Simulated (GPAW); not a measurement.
# GaAs (F-43m) in GPAW: further runs, part 2 of 2

GPAW 26.7.0. The steps go on from the part before.

**4. Band structure, PBEsol**

Input file run.py:

```python
from ase import Atoms
from ase.dft.bandgap import bandgap
from ase.io import write
from ase.units import GPa
from gpaw import GPAW, PW, setup_paths

setup_paths.insert(0, '.')

atoms = Atoms(['As', 'Ga'],
              cell=[[0.0, 2.82685, 2.82685],
                    [2.82685, 0.0, 2.82685],
                    [2.82685, 2.82685, 0.0]],
              scaled_positions=[[0.75, 0.75, 0.75],
                                [0.0, 0.0, 0.0]],
              pbc=True)

calc = GPAW(mode=PW(600),
            xc='PBEsol',
            kpts={'size': (8, 8, 8), 'gamma': True},
            occupations={'name': 'fermi-dirac', 'width': 0.05},
            nbands=11,
            convergence={'density': 1e-05, 'energy': 1e-05},
            maxiter=150,
            txt='gpaw.txt')
atoms.calc = calc
energy = atoms.get_potential_energy()
forces = atoms.get_forces()
stress = atoms.get_stress()
calc.write('gs.gpw')
write('result.traj', atoms)
print(f'Energy: {energy:.6f} eV')
print('Forces (eV/A):')
print(forces.round(4))
print('Stress (GPa):', (stress / GPa).round(3))
print('Fermi level:', round(calc.get_fermi_level(), 4), 'eV')
print(f'Gap: {bandgap(calc)[0]:.4f} eV, direct: {bandgap(calc, direct=True)[0]:.4f} eV')

path = atoms.cell.bandpath('GXWKGLUWLK,UX', npoints=60, eps=1e-4)
bs_calc = calc.fixed_density(kpts=path, symmetry='off', nbands=21,
                             convergence={'bands': 'CBM+6.0', 'eigenstates': 1e-6}, txt='bands.txt')
bs = bs_calc.band_structure()
bs.write('bs.json')
print(f'Gap on the path: {bandgap(bs_calc)[0]:.4f} eV')
```

Potentials or basis: PAW data sets generated in the run's folder for this functional, pw.

Command:

```sh
> gpaw-setup -f PBEsol As Ga
> OMP_NUM_THREADS=1 python run.py
```

gpaw.txt:

```text
__  _  _
 | _ |_)|_||  |
 |__||  | ||/\| - 26.7.0

Input parameters:
  mode=PW(ecut=600.0),
  convergence={'density': 1e-05, 'energy': 1e-05},
  kpts=MonkhorstPack(size=(8, 8, 8), gamma=True),
  maxiter=150,
  nbands=11,
  occupations=Occupations(name='fermi-dirac', width=0.05),
  xc=XC(name='PBEsol')

Diagonalizing LCAO Hamiltonian
Converting LCAO to pw mode

                    As

       Ga

Atoms  # Å, Bohr magnetons
|   | symbol |        x |        y |        z |    initial magnetic moments |
|---|--------|----------|----------|----------|-----------------------------|
| 0 |     As | 4.240275 | 4.240275 | 4.240275 | ( 0.0000,  0.0000,  0.0000) |
| 1 |     Ga | 0.000000 | 0.000000 | 0.000000 | ( 0.0000,  0.0000,  0.0000) |

Unit cell  # Å
| periodic |        x |        y |        z |  lengths |    angles |
|----------|----------|----------|----------|----------|-----------|
|      yes | 0.000000 | 2.826850 | 2.826850 | 3.997770 | 60.000000 |
|      yes | 2.826850 | 0.000000 | 2.826850 | 3.997770 | 60.000000 |
|      yes | 2.826850 | 2.826850 | 0.000000 | 3.997770 | 60.000000 |

Number of symmetries: 24
Symmetry operations  # r_c * U_cc + t_c -> r_c
|    | kind |            matrix            |
|----|------|------------------------------|
|  0 |  E   |  1, 0, 0,  0, 1, 0,  0, 0, 1 |
|  1 |  σ   |  1, 0, 0,  0, 0, 1,  0, 1, 0 |
|  2 |  σ   |  1, 0,-1,  0, 1,-1,  0, 0,-1 |
|  3 |  C3  |  1, 0,-1,  0, 0,-1,  0, 1,-1 |
|  4 |  C3  |  1,-1, 0,  0,-1, 1,  0,-1, 0 |
|  5 |  σ   |  1,-1, 0,  0,-1, 0,  0,-1, 1 |
|  6 |  σ   |  0, 1, 0,  1, 0, 0,  0, 0, 1 |
|  7 |  C3  |  0, 1, 0,  0, 0, 1,  1, 0, 0 |
|  8 |  C2  |  0, 1,-1,  1, 0,-1,  0, 0,-1 |
|  9 |  S4  |  0, 1,-1,  0, 0,-1,  1, 0,-1 |
| 10 |  C3  |  0, 0, 1,  1, 0, 0,  0, 1, 0 |
| 11 |  σ   |  0, 0, 1,  0, 1, 0,  1, 0, 0 |
| 12 |  S4  |  0, 0,-1,  1, 0,-1,  0, 1,-1 |
| 13 |  C3  |  0, 0,-1,  0, 1,-1,  1, 0,-1 |
| 14 |  S4  |  0,-1, 1,  1,-1, 0,  0,-1, 0 |
| 15 |  C2  |  0,-1, 1,  0,-1, 0,  1,-1, 0 |
| 16 |  C3  |  0,-1, 0,  1,-1, 0,  0,-1, 1 |
| 17 |  S4  |  0,-1, 0,  0,-1, 1,  1,-1, 0 |
| 18 |  S4  | -1, 1, 0, -1, 0, 1, -1, 0, 0 |
| 19 |  C3  | -1, 1, 0, -1, 0, 0, -1, 0, 1 |
| 20 |  C3  | -1, 0, 1, -1, 1, 0, -1, 0, 0 |
| 21 |  S4  | -1, 0, 1, -1, 0, 0, -1, 1, 0 |
| 22 |  σ   | -1, 0, 0, -1, 1, 0, -1, 0, 1 |
| 23 |  C2  | -1, 0, 0, -1, 0, 1, -1, 1, 0 |

BZ-sampling:
  Number of BZ points: 512
  Number of IBZ points: 29

  Monkhorst-Pack size: [8, 8, 8]
  Monkhorst-Pack shift: [0.0625, 0.0625, 0.0625]

K-points  # in reciprocal-cell coordinates
|     |                                coordinates |     weight |
|-----|--------------------------------------------|------------|
|   0 | (  0.00000000,   0.00000000,   0.00000000) | 0.00195312 |
|   1 | (  0.12500000,   0.12500000,   0.00000000) | 0.01171875 |
|   2 | (  0.12500000,   0.12500000,   0.12500000) | 0.01562500 |
|   3 | (  0.25000000,   0.12500000,   0.12500000) | 0.02343750 |
|   4 | (  0.25000000,   0.25000000,   0.00000000) | 0.01171875 |
|   5 | (  0.25000000,   0.25000000,   0.12500000) | 0.04687500 |
|   6 | (  0.25000000,   0.25000000,   0.25000000) | 0.01562500 |
|   7 | (  0.37500000,   0.25000000,  -0.37500000) | 0.04687500 |
|   8 | (  0.37500000,   0.25000000,   0.12500000) | 0.04687500 |
|   9 | (  0.37500000,   0.25000000,   0.25000000) | 0.04687500 |
| ... |                                            |            |
|  28 | (  0.50000000,   0.50000000,   0.50000000) | 0.00781250 |

Plane wave coefficients: 1540
Cutoff: 600.0 eV

Spin-components: 1 (collinear spins)
Bands:           11
Projectors:      10
Spin-degeneracy: 2
Datatype:        complex128

Parallelization:
  kpt:    1
  domain: 1
  band:   1

Density:
  Valence electrons: 8.0
  Components: 1
  Grid points: [24 24 24]
  Charge: 0.0  # |e|

Potential:
  Grid points: [24 24 24]

species:
  As:
    name:    Arsenic
    Z:       33.0
    valence: 5
    core:    28
    charge:  0.0  # [|e|]
    compensation charges:
      type: gauss
      rc: 0.33  # [Å]
      lmax: 2
    cutoffs:
      filter: 1.87  # [Å]
      core: 2.96  # [Å]
    projectors
    | kind |    occ | energy [eV] | rcut [Å] |
    |------|--------|-------------|----------|
    |   4s |  2.000 |     -14.495 |    1.058 |
    |   4p |  3.000 |      -5.197 |    1.058 |
    |    s |        |      12.716 |    1.058 |
    |    p |        |      22.014 |    1.058 |
    |    d |        |       0.000 |    1.058 |

    Using partial waves for As as LCAO basis

  Ga:
    name:    Gallium
    Z:       31.0
    valence: 3
    core:    28
    charge:  0.0  # [|e|]
    compensation charges:
      type: gauss
      rc: 0.37  # [Å]
      lmax: 2
    cutoffs:
      filter: 2.06  # [Å]
      core: 4.17  # [Å]
    projectors
    | kind |    occ | energy [eV] | rcut [Å] |
    |------|--------|-------------|----------|
    |   4s |  2.000 |      -8.959 |    1.164 |
    |   4p |  1.000 |      -2.572 |    1.164 |
    |    s |        |      18.252 |    1.164 |
    |    p |        |      24.640 |    1.164 |
    |    d |        |       0.000 |    1.164 |

    Using partial waves for Ga as LCAO basis

Reference energy: -114303.878473  # eV

eigensolver:
  PPCG
  Converge bands: occupied
  niter=2

density mixing:
  MSR1-Mixer
  Pratt-step length: 0.05
  Maximum mixing coefficient: 0.75
  Old densities: 10
  SVD Regularization: 0.005
  Good broyden scale: 1.0
  Trust region scale: 1.0
  Backstep threshold: 4.0
  History deletion threshold: 6.0
  Fourier metric: weight=20.0, sigma=0.015

occupation numbers:
  Fermi-Dirac:
    width: 0.0500  # eV

poisson solver:
  ecut: 4800.0  # eV

xc functional:
  name: PBEsol with 2 nearest neighbor stencil

convergence criteria:
- Maximum integral of absolute [dens]ity change: 1e-05 electrons / valence electron
- Maximum [total energy] change in last 3 cyles: 1e-05 eV / valence electron
- Maximum integral of absolute [eigenst]ate change: 4e-08 eV^2 / valence electron
maximum number of iterations: 150

SCF iterations
|iter     | |      energy | eigst |  dens |
|---------|-|-------------|-------|-------|
|iter:   1| |   -9.154585 | -0.67 |       |
|iter:   2| |   -9.136642 | -3.06 | -0.91 |
|iter:   3| |   -9.051428 | -2.29 | -0.94 |
|iter:   4| |   -9.051443 | -3.73 | -1.55 |
|iter:   5| |   -9.051512 | -4.80 | -2.10 |
|iter:   6| |   -9.051522c| -6.07 | -2.86 |
|iter:   7| |   -9.051522c| -7.47c| -3.59 |
|iter:   8| |   -9.051522c| -7.53c| -4.12 |
|iter:   9| |   -9.051522c| -8.60c| -5.45c|

Converged in 9 steps
Energy contributions relative to reference atoms: (reference = -114303.878473)

Energy contributions:
  Kinetic:          25.528347
  Coulomb:         -22.702370
  Zero:              0.012326
  External:          0.000000
  Xc:              -11.889813
  Entropy:          -0.000025
  Spinorbit:         0.000000
  ----------------------------
  Free energy:      -9.051535
  Extrapolated:     -9.051522

dipole moment: (-10.962240, -10.962240, -10.962240)  # |e|*Ang

Fermi level: 5.076
Eigenvalues  # (at kpt = [0.000, 0.000, 0.000])
| band index |      eig [eV] | occ [0-2] |
|------------|---------------|-----------|
|          0 |        -7.932 |     2.000 |
|          1 |         4.790 |     1.994 |
|          2 |         4.790 |     1.994 |
|          3 |         4.790 |     1.994 |
|          4 |         5.305 |     0.021 |
|          5 |         8.526 |     0.000 |
|          6 |         8.526 |     0.000 |
|          7 |         8.526 |     0.000 |
|          8 |        12.257 |     0.000 |
|          9 |        14.863 |     0.000 |
|         10 |        14.864 |     0.000 |

Gap: 0.515 eV
Transition (v -> c):
  (s=0, k=0, n=3, [0.00, 0.00, 0.00]) -> (s=0, k=0, n=4, [0.00, 0.00, 0.00])
No difference between direct/indirect transitions

Forces  # eV/Ang
|        x |        y |       z |
|----------|----------|---------|
| -0.00000 |  0.00000 | 0.00000 |  # As   0
|  0.00000 | -0.00000 | 0.00000 |  # Ga   1

Stress tensor  # eV/Ang^3
|         x |         y |         z |
|-----------|-----------|-----------|
| -0.008091 |  0.000000 | -0.000000 |
|  0.000000 | -0.008091 |  0.000000 |
| -0.000000 |  0.000000 | -0.008091 |

# Writing to gs.gpw (mode='')
```

Hardware: 1 thread of Intel Xeon Platinum 8488C (Sapphire Rapids), shared host.

What came out:

* Free energy: -9.0515 eV
* Pressure: 1.3 GPa
* Band gap on the k mesh: 0.51 eV, direct
* Band gap along the path: 0.51 eV, direct

Levels at the corners of the path, in eV from the valence-band top:
| point | band 1 | band 2 | band 3 | band 4 | band 5 | band 6 | band 7 | band 8 |
| --- | --- | --- | --- | --- | --- | --- | --- | --- |
| Γ | -12.72 | 0.00 | 0.00 | 0.00 | 0.51 | 3.74 | 3.74 | 3.74 |
| X | -10.36 | -6.81 | -2.68 | -2.68 | 1.36 | 1.60 | 10.18 | 10.18 |
| W | -10.31 | -6.61 | -3.58 | -3.36 | 4.65 | 4.65 | 5.40 | 5.98 |
| K | -10.40 | -6.62 | -3.90 | -2.26 | 1.89 | 4.61 | 7.94 | 8.08 |
| Γ | -12.72 | 0.00 | 0.00 | 0.00 | 0.51 | 3.74 | 3.74 | 3.74 |
| L | -11.08 | -6.65 | -1.14 | -1.14 | 0.97 | 4.62 | 4.62 | 7.62 |
| U | -10.40 | -6.62 | -3.90 | -2.26 | 1.89 | 4.61 | 7.94 | 8.08 |
| W | -10.31 | -6.61 | -3.58 | -3.36 | 4.65 | 4.65 | 5.40 | 5.98 |
| L | -11.08 | -6.65 | -1.14 | -1.14 | 0.97 | 4.62 | 4.62 | 7.62 |
| K | -10.40 | -6.62 | -3.90 | -2.26 | 1.89 | 4.61 | 7.94 | 8.08 |
| U | -10.40 | -6.62 | -3.90 | -2.26 | 1.89 | 4.61 | 7.94 | 8.08 |
| X | -10.36 | -6.81 | -2.68 | -2.68 | 1.36 | 1.60 | 10.18 | 10.18 |

**5. Band structure, PBEsol, spin-orbit coupling, no magnetisation**

Changes to run.py since step 4:

```diff
@@ -1 +1,2 @@
+import numpy as np
 from ase import Atoms
@@ -5,2 +6,3 @@
 from gpaw import GPAW, PW, setup_paths
+from gpaw.spinorbit import soc_eigenstates
 
@@ -43 +45,7 @@
 print(f'Gap on the path: {bandgap(bs_calc)[0]:.4f} eV')
+
+soc = soc_eigenstates(bs_calc, theta=90, phi=0)
+np.savetxt('soc_bands.dat', soc.eigenvalues(), fmt='%.4f')
+mesh = soc_eigenstates('gs.gpw', theta=90, phi=0)
+np.savetxt('soc_mesh.dat', mesh.eigenvalues(), fmt='%.4f')
+print('Fermi level with spin-orbit coupling:', round(mesh.fermi_level, 4), 'eV')
```

Command:

```sh
> gpaw-setup -f PBEsol As Ga
> OMP_NUM_THREADS=1 python run.py
```

Results (log left out):

```yaml
Free_energy: -9.0515 eV
Pressure: 1.3 GPa
Band_gap_on_the_k_mesh: 0.40 eV, direct
Band_gap_along_the_path: 0.40 eV, direct
```

Levels at the corners of the path, in eV from the valence-band top:
```
point  band 4  band 5  band 6  band 7  band 8  band 9  band 10  band 11  band 12  band 13
    Γ   -0.36    0.00    0.00    0.00    0.00    0.40     0.40     3.49     3.49     3.68
    X   -6.93   -2.84   -2.84   -2.76   -2.76    1.24     1.24     1.48     1.48    10.01
    W   -6.70   -3.77   -3.64   -3.50   -3.46    4.39     4.53     4.59     4.61     5.22
    K   -6.71   -4.05   -3.99   -2.38   -2.38    1.77     1.77     4.46     4.52     7.79
    Γ   -0.36    0.00    0.00    0.00    0.00    0.40     0.40     3.49     3.49     3.68
    L   -6.76   -1.37   -1.37   -1.15   -1.15    0.85     0.85     4.46     4.46     4.55
    U   -6.71   -4.05   -3.99   -2.38   -2.38    1.77     1.77     4.46     4.52     7.79
    W   -6.70   -3.77   -3.64   -3.50   -3.46    4.39     4.53     4.59     4.61     5.22
    L   -6.76   -1.37   -1.37   -1.15   -1.15    0.85     0.85     4.46     4.46     4.55
    K   -6.71   -4.05   -3.99   -2.38   -2.38    1.77     1.77     4.46     4.52     7.79
    U   -6.71   -4.05   -3.99   -2.38   -2.38    1.77     1.77     4.46     4.52     7.79
    X   -6.93   -2.84   -2.84   -2.76   -2.76    1.24     1.24     1.48     1.48    10.01
```

Caveat: spin-orbit coupling was added after a scalar SCF, so levels and gaps hold it while energy, forces, pressure and moments don't; this program's spin-orbit splittings come out too wide for heavy elements.

**6. Overview**

```csv
task,level,potentials or basis,spin,k mesh,cutoff (eV),smearing,response ecut,frequency,extrapolate,qp bands,integrate gamma,mesh quality,gap on the mesh (eV),pressure (GPa)
equation of state,r2SCAN,"GPAW PAW data sets (gpaw-data 1.2.1), pw",off,8 × 8 × 8,600,fermi-dirac 0.05 eV,-,-,-,-,-,not flagged,-,-
G0W0 quasiparticle levels,LDA,"the program's PAW data sets (release 1.2.1) made for this functional, pw",off,4 × 4 × 4,450,fermi-dirac 0.001 eV,250 eV,ppa,yes,2,WS,coarse,-,-
band structure,PBEsol,"PAW data sets generated in the run's folder for this functional, pw",off,8 × 8 × 8,600,fermi-dirac 0.05 eV,-,-,-,-,-,not flagged,0.51,1.3
band structure,PBEsol,"PAW data sets generated in the run's folder for this functional, pw","SOC, no magnetisation",8 × 8 × 8,600,fermi-dirac 0.05 eV,-,-,-,-,-,not flagged,0.40,1.3
```

Alike in all rows: cell as given.

Caveats: some runs use coarse meshes; the PAW data sets were made with another functional, which shifts forces and pressure a little (some runs); the quasiparticle gap is taken among the few k points that were corrected (some runs); the long-wavelength limit can be off by a per cent or two (some runs); spin-orbit coupling was added after a scalar SCF, so levels and gaps hold it while energy, forces, pressure and moments don't (some runs); this program's spin-orbit splittings come out too wide for heavy elements (some runs).

Total energies depend on the potentials used, so only differences within one code and one set of settings carry meaning.

**7. Comparison with measurements**

Step 4. A measured gap of GaAs is 1.412 eV (direct; 300 K; “Evidence of valence band perturbations in GaAsN/GaAs(001): A combined variable-angle spectroscopic ellipsometry and modulated photoreflectance investigation”, 2008, arxiv:0805.2212); the calculated 0.51 eV misses it by -0.90 eV. 3 values of this kind are on record (1.412 to 1.51 eV); this one was drawn at random among those near their median, those with a stated uncertainty first. Spin-orbit coupling on As, Ga is left out. The value is that of PBEsol, without temperature or zero-point motion. Semilocal functionals fall short of measured gaps as a rule.

Step 5. Against the measured gap of GaAs, 1.412 eV (direct; 300 K; “Evidence of valence band perturbations in GaAsN/GaAs(001): A combined variable-angle spectroscopic ellipsometry and modulated photoreflectance investigation”, 2008, arxiv:0805.2212), the calculated 0.40 eV is off by -1.02 eV. So large a miss can be the level of theory's own, or it may mean another phase, state or a wrong row. 3 values of this kind are on record (1.412 to 1.51 eV); this one was drawn at random among those near their median, those with a stated uncertainty first. The value is that of PBEsol, without temperature or zero-point motion. Semilocal functionals fall short of measured gaps as a rule.
